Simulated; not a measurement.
**CdGa₂Te₄: the gap from level to level**

A database entry relaxed whole under r2SCAN at zero pressure (I-4, No. 82):

```
Cd Ga Te
1.0
    -3.10959    3.10959    5.94018
     3.10959   -3.10959    5.94018
     3.10959    3.10959   -5.94018
Cd Ga Te
1 2 4
Direct
  0.00000 0.00000 0.00000
  0.75000 0.25000 0.50000
  0.50000 0.50000 0.00000
  0.39255 0.41070 0.52865
  0.58930 0.11795 0.98185
  0.88205 0.86390 0.47135
  0.13610 0.60745 0.01815
```

Its volume is 32.82 Å³ an atom, +4.8 % against the entry's 31.32, which is old or was flagged in a check.

Single points on this cell with plane-wave PAW DFT (r2SCAN 500 eV, hybrids 420 eV; fermi-dirac occupations of width 0.020 eV; no moments): r2SCAN on a 6×6×6 Γ-centred mesh; r2SCAN with spin-orbit coupling on a 4×4×4 Γ-centred mesh; HSE06 on a 4×4×4 Γ-centred mesh; PBE0 on a 4×4×4 Γ-centred mesh.

Question: How do gap, pressure and charges move from level to level?

Answer: The runs give:

```json
{"level": "r2SCAN", "gap (eV), or kind": "1.60", "pressure (GPa)": "0.0", "Bader charge of Cd (e)": "+0.58", "Bader charge of Ga (e)": "+0.70", "Bader charge of Te (e)": "-0.50"}
{"level": "r2SCAN with spin-orbit coupling", "gap (eV), or kind": "1.32", "pressure (GPa)": "0.1", "Bader charge of Cd (e)": "+0.58", "Bader charge of Ga (e)": "+0.70", "Bader charge of Te (e)": "-0.49"}
{"level": "HSE06", "gap (eV), or kind": "1.95", "pressure (GPa)": "0.0", "Bader charge of Cd (e)": "+0.60", "Bader charge of Ga (e)": "+0.76", "Bader charge of Te (e)": "-0.53"}
{"level": "PBE0", "gap (eV), or kind": "2.55", "pressure (GPa)": "-0.1", "Bader charge of Cd (e)": "+0.60", "Bader charge of Ga (e)": "+0.77", "Bader charge of Te (e)": "-0.53"}
```

Under r2SCAN the gap is 1.60 eV, over mesh and band path. HSE06 moves it by +0.35 eV and PBE0 by +0.95 eV; PBE0 keeps its exact exchange at long range, which widens the gap over HSE06's by 0.60 eV on their common mesh. Spin-orbit coupling moves the r2SCAN gap by -0.28 eV, which the hybrid values lack. The charge on Ga goes from +0.70 to +0.76 e under HSE06.

Caveats: the relaxation kept the start's symmetry; HSE06 is read on its mesh and at the zone's corners, PBE0 on its mesh alone; the relaxed cell lies far from the entry, by an error of the functional or of the entry; hybrid pressures are good to a few tenths of a GPa; pressure is positive in compression.

Run times: 5 timed runs behind this (inputs of 7 atoms) took 61 s to 5 min of wall time each (median 2.6 min), on 2 threads of AMD EPYC 9R45 (Zen 5). Launch command: `dft run input.yaml --threads 2 --pin off --max-ram 5632MiB --backend cpu --events-out ev --progress --plain --runs-dir out`. The hosts were shared, so the times are rough. The program was a development build.
